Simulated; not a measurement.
Runs of the program on FeO2. Symmetry: R-3m, No. 166, trigonal system. The conventional cell has a = 2.992 Å, b = 2.992 Å, c = 14.763 Å, α = 90.00°, β = 90.00°, γ = 120.00°. Fe (site symmetry -3m) has 6 O at 1.98 Å as nearest neighbours. O (site symmetry 3m) has 3 Fe at 1.98 Å as nearest neighbours. The cell comes from a database or a generator and needn't be the stable form of this composition.

| task | level | cutoff (eV) | atoms under strain | points for each segment of the path | gap on the mesh (eV) | pressure (GPa) | moment (μB) |
| --- | --- | --- | --- | --- | --- | --- | --- |
| elastic constants | PBEsol | 420 | relaxed | - | none | -12.7 | 2.00 |
| band structure | LDA | 420 | - | 14 | none | -29.5 | 2.00 |
| band structure | r2SCAN | 500 | - | 14 | none | (a) | 4.00 |
| phonons | PBEsol | 420 | - | - | none | - | 2.00 |

Alike in all rows: potentials or basis built-in PAW; spin collinear, ferromagnetic start; cell as given; k mesh 10 × 10 × 10; smearing fermi-dirac 0.05 eV.

Q: Estimate the missing entries.

A: (a) -10.5.

Caveats: a cell with one magnetic atom can't hold antiferromagnetic order, which such compounds often take; semilocal functionals often make such compounds metallic where correlation or magnetic order opens a gap, which also shifts bond lengths; the PAW data sets come from PBE, with cores solved anew for the run's functional, which leaves a small shift of forces and pressure; the cell is more than 3 GPa from zero pressure, which shifts response properties (some runs); the elastic tensor has a negative eigenvalue, so either the cell is unstable as it stands or the mesh is too thin (some runs); the pressure on the cell as given is tens of GPa (some runs); forces of over 1 eV/Å show positions far from the minimum, so gaps and moduli don't describe the material at rest (some runs).

A gap of «none» marks a metal or a gap under the smearing width.

Wall-clock times: LDA band structure (3 atoms), 5.5 s; r2SCAN band structure (3 atoms), 23 s; PBEsol phonon run, 77 s; PBEsol elastic-constant run (3 atoms), 2.7 min. They ran on 2 threads of Intel Xeon 6975P-C (Granite Rapids). Launch command: `dft run input.yaml --threads 2 --pin off --max-ram 5632MiB --backend cpu --events-out ev --progress --plain --runs-dir out`. The times give a sense of scale, and aren't a controlled comparison. The hosts were shared, and the program was a development build.
